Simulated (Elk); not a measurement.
**Moving the functional in BAs**

The structure is cubic, space group F-43m (No. 216). The conventional cell has a = 4.777 Å, b = 4.777 Å, c = 4.777 Å, α = 90.00°, β = 90.00°, γ = 90.00°. As (site symmetry -43m) is surrounded by 4 B at 2.07 Å. B (site symmetry -43m) is surrounded by 4 As at 2.07 Å.

Kept alike: task band structure; k mesh 10 × 10 × 10; occupations fermi-dirac, width 0.05 eV; no spin polarisation. Program: Elk, all-electron APW+lo. The mesh is that of the run's cell of 2 atoms. No spin-orbit coupling.

```csv
functional,band gap (eV)
LDA,1.131
PBEsol,1.087
TB-mBJ,1.745
```

Spin-orbit coupling, left out here, moves the band edges of heavy atoms and can close or invert small gaps. Gaps are the smaller of the mesh's and the band path's.

Question: What does the functional change here?

Answer: The band gap runs from 1.087 (PBEsol) to 1.745 eV (TB-mBJ). Measured: 2.02 eV at 300 K (arxiv:1911.04914); nearest TB-mBJ, 0.275 eV off. Semilocal gaps fall short of quasiparticle gaps.

Wall time of the runs with 2 atoms in the input: PBEsol band structure, 36 s; LDA band structure, 40 s; TB-mBJ band structure, 2.3 min. They ran on 4 threads of Intel Xeon at 2.5 GHz (Skylake/Cascade Lake). The times give a sense of scale, and aren't a controlled comparison. The hosts were shared, so the times are rough.
